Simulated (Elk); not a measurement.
Runs of Elk 11.2.3 (patched build) on CdCl2. The structure is trigonal, space group R-3m (No. 166). The conventional cell has a = 3.850 Å, b = 3.850 Å, c = 17.460 Å, α = 90.00°, β = 90.00°, γ = 120.00°. Around Cd (site symmetry -3m) lie 6 Cl at 2.66 Å. Cl (site symmetry 3m) has 3 Cd at 2.66 Å as nearest neighbours. 

```tsv
level	V0 of scaled cells (Å³/atom)	B0 (GPa)
PBEsol	(b)	53
PBEsol+D3	23.77	57
PBEsol+D3(BJ)	23.61	57
PBEsol+D4	(a)	55
```

Alike in all rows: task equation of state; potentials or basis APW+lo converged; no spin polarisation; cell as given; k mesh 6 × 6 × 6; smearing fermi-dirac 0.05 eV; rgkmax 10.

Problem. Fill in the values left out.

Solution. (a) 23.82; (b) 24.24.

Caveats: the cell was scaled at fixed shape and fractional positions, which overstates the stiffness of a crystal with free parameters, most of all of layers and chains.

Time and hardware: the PBEsol equation of state behind this (3 atoms in its input) took 9.2 min (wall time) on 4 threads of Intel Xeon Platinum 8488C (Sapphire Rapids). The host was shared, so the time is rough.
